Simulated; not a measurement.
**HfO2: the effect of functional**

HfO2:

```
Hf O
1.0
     0.00000    2.57444    2.57444
     2.57444    0.00000    2.57444
     2.57444    2.57444    0.00000
Hf O
1 2
Direct
  0.00000 0.00000 0.00000
  0.75000 0.75000 0.75000
  0.25000 0.25000 0.25000
```

Measurements of this composition are mostly on another form, of space group No. 14.

The cell isn't the ideal one: volume scaled by 1.02.

Alike in all runs:

| Item | Value |
| --- | --- |
| Program | unnamed code |
| Task | single point |
| Potentials or basis | all-electron LAPW, scalar-relativistic |
| Basis error allowed | 0.002 eV/atom |
| k mesh | 9 × 9 × 9 |
| Occupations | fermi-dirac, width 0.05 eV |
| Spin | no spin polarisation |

```tsv
functional	cutoff	gap on the mesh (eV)	pressure (GPa)
LDA	337 eV (chosen from the basis error)	3.56	-20.5
PBEsol	338 eV (chosen from the basis error)	?	?
r2SCAN	338 eV (chosen from the basis error)	4.25	-13.0
```

Problem. What does the run with functional PBEsol give?

Solution. gap on the mesh 3.64 eV; pressure -14.4 GPa.

Caveats: spin-orbit coupling is left out, which moves the levels of the heavy elements; an odd mesh through Γ misses points on the zone boundary, where band edges often lie.

Wall time of the runs with 3 atoms in the input: LDA single point, 7.3 s; PBEsol single point, 7.5 s; r2SCAN single point, 9.2 s. They ran on 2 threads of Arm Neoverse V2. The times give a sense of scale, and aren't a controlled comparison. The hosts were shared with other jobs. The program was a development build.
